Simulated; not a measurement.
Crystal: YbNi2.

```
CELL_PARAMETERS angstrom
0.00000 3.54950 3.54950
3.54950 0.00000 3.54950
3.54950 3.54950 0.00000
ATOMIC_POSITIONS crystal
Yb 0.75000 0.75000 0.75000
Yb 0.50000 0.50000 0.50000
Ni 0.12500 0.62500 0.12500
Ni 0.12500 0.12500 0.62500
Ni 0.62500 0.12500 0.12500
Ni 0.12500 0.12500 0.12500
```

Base run:

| Item | Value |
| --- | --- |
| Program | unnamed code |
| Functional | PBEsol |
| Potentials or basis | built-in PAW |
| Cutoff | 420 eV (not typed: the program's choice for these potentials) |
| k mesh | 7 × 7 × 7 |
| Occupations | fermi-dirac, width 0.05 eV |
| Spin | collinear spin, ferromagnetic start |
| Starting moments | [1.0, 1.0, 1.0, 1.0, 1.0, 1.0] μB |

Its results: band gap on the k mesh none (metal or under the smearing width); pressure -4.7 GPa; net moment 0.00 μB per cell.

After a change of settings the same cell gave: band gap on the k mesh none (metal or under the smearing width); pressure 5.0 GPa; net moment 0.20 μB per cell; site moments Yb +0.04; Ni +0.03 μB. Which change was it?
A. functional from PBEsol to RPBE
B. functional from PBEsol to revPBE
C. functional from PBEsol to PBE; occupations from fermi-dirac, width 0.05 eV to gaussian, width 0.012 eV

B.

revPBE binds less tightly than PBEsol, so the same cell stands under more pressure.

Caveats: spin-orbit coupling is left out, which moves the levels of the heavy elements; without U or exact exchange the f levels are misplaced, which can close gaps and shift moments and volumes; the PAW data sets come from PBE, with cores solved anew for the run's functional, which leaves a small shift of forces and pressure; the starting moments weren't kept.

Cost: 5 timed runs behind this (inputs of 6 atoms) took 60 s to 3 min of wall time each (median 2.3 min), on 2 threads of Intel Xeon at 2.5 GHz (Skylake/Cascade Lake). For example: PBE single point, 60 s; PBEsol band structure, 2.3 min; RPBE band structure, 2.4 min; revPBE band structure, 3 min. The times give a sense of scale, and aren't a controlled comparison. The hosts were shared, and the program was a development build.
